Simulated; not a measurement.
# TiNb: band structure with PBEsol

TiNb:

```
Nb Ti
1.0
     1.64100   -2.31805    0.00000
     1.64100    2.31805    0.00000
     0.00000    0.00000    4.64595
Nb Ti
1 1
Direct
  0.00000 0.00000 0.00000
  0.50000 0.50000 0.50000
```

The cell comes from a database or a generator and needn't be the stable form of this composition.

```json
{
  "Program": "unnamed code",
  "Task": "band structure",
  "Functional": "PBEsol",
  "Potentials or basis": "built-in PAW",
  "Cutoff": "420 eV (not typed: the program's choice for these potentials)",
  "k mesh": "10 × 10 × 6",
  "Occupations": "fermi-dirac, width 0.05 eV",
  "Spin": "spin-orbit coupling, no magnetisation",
  "Path": "[[\"G\", \"X\", \"S\", \"R\", \"A\", \"Z\", \"G\", \"Y\", \"X1\", \"A1\", \"T\", \"Y\"], [\"Z\", \"T\"]]",
  "Points for each segment of the path": "14"
}
```

```json
{
 "Pressure": "-5.8 GPa",
 "Band gap on the k mesh": "none (metal or under the smearing width)"
}
```

Stress tensor (GPa, compression positive):
```
-6.38  0.00  0.00
 0.00 -5.64  0.00
 0.00  0.00 -5.45
```

Levels at the corners of the path, in eV from the Fermi level:
| point | band 21 | band 22 | band 23 | band 24 | band 25 | band 26 | band 27 | band 28 |
| --- | --- | --- | --- | --- | --- | --- | --- | --- |
| Γ | -1.18 | -1.18 | 0.71 | 0.71 | 0.72 | 0.72 | 0.78 | 0.78 |
| X | -1.97 | -1.97 | -1.17 | -1.17 | 0.40 | 0.40 | 2.75 | 2.75 |
| S | -1.53 | -1.53 | -0.77 | -0.77 | -0.42 | -0.42 | 0.23 | 0.23 |
| R | -1.24 | -1.24 | -0.66 | -0.66 | 1.31 | 1.31 | 2.09 | 2.09 |
| A | -1.15 | -1.15 | -0.75 | -0.75 | -0.67 | -0.67 | -0.49 | -0.49 |
| Z | -0.76 | -0.76 | -0.23 | -0.23 | 0.17 | 0.17 | 0.48 | 0.48 |
| Γ | -1.18 | -1.18 | 0.71 | 0.71 | 0.72 | 0.72 | 0.78 | 0.78 |
| Y | -2.56 | -2.56 | -0.99 | -0.99 | 1.64 | 1.64 | 2.91 | 2.91 |
| X1 | -1.97 | -1.97 | -1.17 | -1.17 | 0.40 | 0.40 | 2.75 | 2.75 |
| A1 | -1.15 | -1.15 | -0.75 | -0.75 | -0.67 | -0.67 | -0.49 | -0.49 |
| T | -1.48 | -1.48 | -0.79 | -0.79 | 0.84 | 0.84 | 1.19 | 1.19 |
| Y | -2.56 | -2.56 | -0.99 | -0.99 | 1.64 | 1.64 | 2.91 | 2.91 |
| Z | -0.76 | -0.76 | -0.23 | -0.23 | 0.17 | 0.17 | 0.48 | 0.48 |
| T | -1.48 | -1.48 | -0.79 | -0.79 | 0.84 | 0.84 | 1.19 | 1.19 |

Wall time 21 s on 2 threads of Intel(R) Xeon(R) Platinum 8375C CPU @ 2.90GHz (Ice Lake), with other jobs on the host, peak memory 0.66 GiB.

Caveat: the PAW data sets come from PBE, with cores solved anew for the run's functional, which leaves a small shift of forces and pressure.
